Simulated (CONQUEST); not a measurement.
A run of CONQUEST 1.3 is set up as follows.

Conquest_input

```
IO.Title CdTe
IO.Coordinates coords.dat
IO.FractionalAtomicCoords F
IO.Iprint 2
IO.Iprint_init 1
General.NumberOfSpecies 2
General.PseudopotentialType hamann
General.FunctionalType -60062
General.DifferentFunctional T
AtomMove.TypeOfRun cg
Grid.GridCutoff 80
DM.SolutionMethod diagon
Diag.MPMesh T
Diag.GammaCentred T
Diag.MPMeshX 4
Diag.MPMeshY 2
Diag.MPMeshZ 2
Diag.kT 0.00367493
minE.SCTolerance 1e-6
SC.MaxIters 100
IO.AtomChargeOutput T
AtomMove.NumSteps 25
AtomMove.WriteExtXYZ T
AtomMove.OutputFreq 1
AtomMove.WriteXSF F
AtomMove.MaxForceTol 1e-3
AtomMove.OptCell T
AtomMove.OptCellMethod 1
AtomMove.StressTolerance 0.2
AtomMove.CGLineMin safe
%block ChemicalSpeciesLabel
1 127.600 Te
2 112.410 Cd
%endblock
```

Contents of coords.dat:

```
    9.1731569198     0.0000000000     0.0000000000
    0.0000000000    15.0516473686     0.0000000000
    0.0000000000     0.0000000000    15.8883738524
8
  0.0000000000  13.1647042189   5.2961246122 1 T T T
  4.5865784599  13.1647042189  13.2403115384 1 T T T
  0.0000000000   5.6388805347  10.5922492402 1 T T T
  4.5865784599   5.6388805347   2.6480623140 1 T T T
  0.0000000000   7.5313109129   5.2961246122 2 T T T
  4.5865784599   7.5313109129  13.2403115384 2 T T T
  0.0000000000   0.0054872286  10.5922492402 2 T T T
  4.5865784599   0.0054872286   2.6480623140 2 T T T
```

Potentials or basis: PseudoDojo NC PBEsol, SZP, grid cutoff 80 Ha.

Launch:

```sh
$ Conquest
```

(1) What does it give for the band gap on the k mesh?

(2) Estimate the relaxed volume.

(3) Estimate the relaxed cell.

(4) What does it give for the space group after relaxing (to 0.05 Å)?

## Answers

(1) 0.80 eV.

(2) 36.40 Å³/atom.

(3) a = 4.676 Å, b = 7.671 Å, c = 8.118 Å, α = 90.00°, β = 90.00°, γ = 90.00°.

(4) P6_3mc (No. 186).

Caveat: the potentials were made for another functional, which shifts forces and pressure; the atomic basis is small; only the three edges of the box relax, at fixed fractional positions; spin-orbit coupling is left out, which moves the levels of the heavy elements; the basis of atomic orbitals isn't converged, which shifts pressures, moduli and gaps.

The PBEint cell relaxation behind this took 98 s on one thread of AMD EPYC 9R45 (Zen 5). The host was shared with other jobs, which can slow a run.
